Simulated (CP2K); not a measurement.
Runs of CP2K 2026.2 on HgS. It takes space group F-43m (No. 216, cubic). Conventional cell: a = 5.852 Å, b = 5.852 Å, c = 5.852 Å, α = 90.00°, β = 90.00°, γ = 90.00°. Around Hg (site symmetry -43m) lie 4 S at 2.53 Å. S (site symmetry -43m) is surrounded by 4 Hg at 2.53 Å. Measurements of this composition are mostly on another form, of space group No. 152.

```csv
task,level,potentials or basis,cutoff of the non-local correlation (Ry),D3 from the s-dftd3 library (D3_REFERENCE_CODE),cutoff radius of the dispersion sum (A),points a segment of the path (NPOINTS),bands added on the path,gap on the mesh (eV),pressure (GPa)
single point,r2SCAN+rVV10,"POTENTIAL_UZH Hg GTH-SCAN-q12, S GTH-SCAN-q6; TZVP-MOLOPT-SCAN-GTH basis",300,-,-,-,-,none,1.3
single point,r2SCAN+D3(BJ)+ATM,"POTENTIAL_UZH Hg GTH-SCAN-q12, S GTH-SCAN-q6; TZVP-MOLOPT-SCAN-GTH basis",-,yes,20,-,-,none,1.3
band structure,PBEsol,"POTENTIAL_UZH Hg GTH-PBE-q12, S GTH-PBE-q6; TZVP-MOLOPT-PBE-GTH basis",-,-,-,6,2,none,2.0
single point,r2SCAN,"POTENTIAL_UZH Hg GTH-SCAN-q12, S GTH-SCAN-q6; TZVP-MOLOPT-SCAN-GTH basis",-,-,-,-,-,none,2.1
band structure,r2SCAN,"POTENTIAL_UZH Hg GTH-PBE-q12, S GTH-PBE-q6; TZVP-MOLOPT-PBE-GTH basis",-,-,-,6,2,none,(a)
single point,r2SCAN+D3(BJ),"POTENTIAL_UZH Hg GTH-SCAN-q12, S GTH-SCAN-q6; TZVP-MOLOPT-SCAN-GTH basis",-,yes,20,-,-,none,1.1
band structure,AM05,"POTENTIAL_UZH Hg GTH-PBE-q12, S GTH-PBE-q6; TZVP-MOLOPT-PBE-GTH basis",-,-,-,6,2,none,2.4
band structure,LDA,"POTENTIAL_UZH Hg GTH-PBE-q12, S GTH-PBE-q6; TZVP-MOLOPT-PBE-GTH basis",-,-,-,6,2,none,(b)
```

Alike in all rows: no spin polarisation; cell as given; k mesh 8 × 8 × 8; smearing fermi-dirac 0.05 eV.

Estimate the missing entries.

(a) 1.6; (b) 0.6.

Caveats: the basis of atomic orbitals isn't converged, which shifts pressures, moduli and gaps; the potentials were made for another functional, which shifts forces and pressure (some runs); spin-orbit coupling is left out, which moves the levels of the heavy elements (some runs); pairwise dispersion overbinds metals, which lowers pressure and volume (some runs).

A k mesh can miss the band edges, and the runs leave out spin-orbit coupling on Hg.

A gap of «none» marks a metal or a gap under the smearing width.

Runs at the PBE level aren't shown here.

Cost: 8 timed runs behind this (inputs of 2 atoms) took 34 to 77 s of wall time each (median 70 s), on one thread of Arm Neoverse V2. For example: AM05 band structure, 34 s; LDA band structure, 34 s; PBEsol band structure, 36 s; r2SCAN+D3(BJ) single point, 69 s; r2SCAN single point, 70 s; r2SCAN band structure, 73 s. Launch command of the longest: `OMP_NUM_THREADS=1 cp2k.psmp -i hgs_scf.inp -o hgs_scf.out`. This isn't a like-for-like benchmark. The hosts were shared with other jobs, which can slow a run.
